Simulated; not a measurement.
# CoTe2: the cost of one run

Program: an electronic-structure code. Level of theory: DFT PBE+D3(BJ), scalar-relativistic, plane waves, PAW. These are calculated values, not measurements.

## 1. Starting point

The structure is trigonal, space group P-3m1 (No. 164). The conventional cell has a = 3.757 Å, b = 3.757 Å, c = 5.628 Å, α = 90.00°, β = 90.00°, γ = 120.00°. Co (site symmetry -3m) is surrounded by 6 Te at 2.54 Å. Te (site symmetry 3m) is surrounded by 3 Co at 2.54 Å.

As a file:

```cif
data_structure
_symmetry_space_group_name_H-M 'P-3m1'
_symmetry_Int_Tables_number 164
_cell_length_a 3.7574
_cell_length_b 3.7574
_cell_length_c 5.6278
_cell_angle_alpha 90.000
_cell_angle_beta 90.000
_cell_angle_gamma 120.000
_cell_volume 68.81
loop_
_atom_site_label
_atom_site_type_symbol
_atom_site_symmetry_multiplicity
_atom_site_Wyckoff_symbol
_atom_site_fract_x
_atom_site_fract_y
_atom_site_fract_z
_atom_site_occupancy
Co1 Co 1 a 0.00000 0.00000 0.00000 1
Te1 Te 2 d 0.66667 0.33333 0.76462 1
```

The structure comes from the Materials Project (structure only).

(A quick probe on a coarse mesh, which set the mesh and smearing, is not shown.)

## 3. Relaxing cell and atoms

File input.yaml:

```yaml
crystal:
  lattice:
    - [3.7573615681, 0.0, 0.0]
    - [-1.878680784, 3.2539705691, 0.0]
    - [0.0, 0.0, 5.627757179]
  atoms:
    - { symbol: Co, position: [0.0, 0.0, 0.0] }
    - { symbol: Te, position: [0.66666667, 0.33333333, 0.76462043] }
    - { symbol: Te, position: [0.33333333, 0.66666667, 0.23537957] }
basis:
  ecutwfc: 520.0
kpoints:
  mp_grid: { grid: [15, 15, 8] }
hamiltonian:
  xc: pbe
  dispersion: d3bj
scf:
  occupations: { method: gaussian, width: 0.1 }
output:
  forces: true
  stress: true
  eigenvalues: true
  write_density: true
  write_potential: true
  elf: true
  volumetric_format: npy
relax:
  adjacent_minimum: "off"
  f_tol: 0.005
  max_steps: 80
  cell: { stress_tol: 0.05 }
```

Launch:

```
$ dft run input.yaml --threads 2 --pin off --max-ram 4096MiB --backend cpu --events-out ev --progress --plain --runs-dir out
```

Q: Estimate wall time and peak memory on 2 threads of Intel Xeon Platinum 8259CL at 2.50GHz (Skylake/Cascade Lake), shared host.

About 3.3 min, with a peak of 0.76 GiB.
